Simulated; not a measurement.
## RbBr: the effect of functional

Crystal: RbBr.

```
Rb Br
1.0
     0.00000    3.38068    3.38068
     3.38068    0.00000    3.38068
     3.38068    3.38068    0.00000
Rb Br
1 1
Direct
  0.00000 0.00000 0.00000
  0.50000 0.50000 0.50000
```

The cell isn't the ideal one: volume scaled by 0.96.

Alike in all runs:

```yaml
Program: an electronic-structure code
Task: single point
Potentials_or_basis: all-electron LAPW, scalar-relativistic
Cutoff: 123 eV (chosen from the basis error)
Basis_error_allowed: 0.001 eV/atom
k_mesh: 7 × 7 × 7
Occupations: fermi-dirac, width 0.05 eV
Spin: no spin polarisation
```

```csv
functional,gap on the mesh (eV),pressure (GPa)
LDA,4.05,-0.7
PBEsol,4.31,0.6
r2SCAN,?,?
```

**Question.** What does the run with functional r2SCAN give?

**Answer.** gap on the mesh 5.08 eV; pressure 1.2 GPa.

Caveats: an odd mesh through Γ misses points on the zone boundary, where band edges often lie (some runs).

Wall time of the runs with 2 atoms in the input: PBEsol single point, 5.2 s; LDA single point, 5.4 s; r2SCAN single point, 7.1 s. They ran on one thread of Arm Neoverse V1. Each time covers all that its run computed. The hosts were shared with other jobs. The program was a development build.
